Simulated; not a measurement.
**Energy ranking of TiSiIr structures**

Method: DFT PBE, scalar-relativistic, plane waves, PAW. All cells share a 420 eV cutoff and Γ-centred k meshes spaced at most about 0.3 Å⁻¹ (about 0.25 or finer for metals, 2π included). Spin is collinear in cells that carry moments; the others ran without spin or lost their moments.

The zero of energy is the elements' standard structures at the same level; no fitted shifts are applied.

Temperature and zero-point effects are left out. Larger cells and other orderings weren't all tried, so the list isn't exhaustive. These runs have no spin–orbit coupling, which can matter for Ir. The magnetic state reached may not be the lowest.

Invented guesses and database cells were relaxed alike, and ends that match in structure, energy and magnetic state were merged. ΔE counts from the first row. Coordination counts Si atoms around Ir and Ti (those within 1.25 times the shortest such distance or 1.15 times the sum of covalent radii, 1.27 where that leaves under three; the shortest distance is added where it exceeds 1.18 times the sum of covalent radii). The ends were matched against large subsets of the Crystallography Open Database and the Materials Project, so a missing match doesn't prove that a structure is unreported.

| # | reached from | type and space group | atoms | Å³/atom | coordination | ΔE (meV/atom) | gap on mesh (eV) | moments | in databases |
| --- | --- | --- | --- | --- | --- | --- | --- | --- | --- |
| 1 | a Materials Project cell | Pnma (No. 62) | 12 | 14.7 | Ti 5, Ir 4 | 0 | 0.00 | none | Materials Project |
| 2 | random cell | P-3m1 (No. 164) | 6 | 17.6 | Ti 3, Ir 3 | 430 | 0.00 | none | no match |
| 3 | random cell | P4/mmm (No. 123) | 3 | 19.8 | Ti 8 from 3.4 Å, Ir 2 | 997 | 0.00 | parallel, 0.3 μB | no match |
| 4 | random cell | P6/mmm (No. 191) | 6 | 24.7 | Ti 3, Ir 2 | 1985 | 0.00 | none | no match |

The lowest: Space group Pnma (No. 62), orthorhombic, a = 6.274 Å, b = 3.875 Å, c = 7.244 Å. Ti is surrounded by 5 Si at 2.70–2.73 Å, 6 Ir at 2.89–2.92 Å and 4 Ti at 3.26–3.30 Å; Si has 4 Ir at 2.39–2.46 Å and 5 Ti at 2.70–2.73 Å; around Ir lie 4 Si at 2.39–2.46 Å, 6 Ti at 2.89–2.92 Å and 2 Ir at 2.90 Å. Its energy over the elements is −1.00 eV/atom. Whether it is stable depends on the other phases of the system, which aren't compared here. Materials Project cells can be hypothetical, and an observed structure of this formula, if there is one, may be missing.

```
Ti Si Ir
1.0
     6.27448    0.00000    0.00000
     0.00000    3.87526    0.00000
     0.00000    0.00000    7.24411
Ti Si Ir
4 4 4
Direct
  0.52309 0.25000 0.17976
  0.02309 0.25000 0.32024
  0.47691 0.75000 0.82024
  0.97691 0.75000 0.67976
  0.27173 0.25000 0.62411
  0.77173 0.25000 0.87589
  0.72827 0.75000 0.37589
  0.22827 0.75000 0.12411
  0.65650 0.25000 0.56119
  0.15650 0.25000 0.93881
  0.34350 0.75000 0.43882
  0.84350 0.75000 0.06119
```

The second: Space group P-3m1 (No. 164), trigonal, a = 4.345 Å, c = 6.444 Å. Around Ti lie 1 Ir at 2.44 Å, 3 Ir at 2.59 Å, 3 Si at 2.75 Å and 3 Ti at 3.08 Å; around Si lie 1 Si at 2.41 Å, 3 Ir at 2.55 Å and 3 Ti at 2.75 Å; around Ir lie 1 Ti at 2.44 Å, 3 Si at 2.55 Å and 3 Ti at 2.59 Å. Counting Si atoms around Ir and Ti, the first has Ti 5, Ir 4 and the second has Ti 3, Ir 3. The second holds Si–Si pairs (shortest 2.41 Å); in the first the shortest Si–Si distance is 3.63 Å. Cells relaxed within their symmetry can be saddle points. Some structure types and database cells were kept out of the candidates from the start, so a known form may be missing.
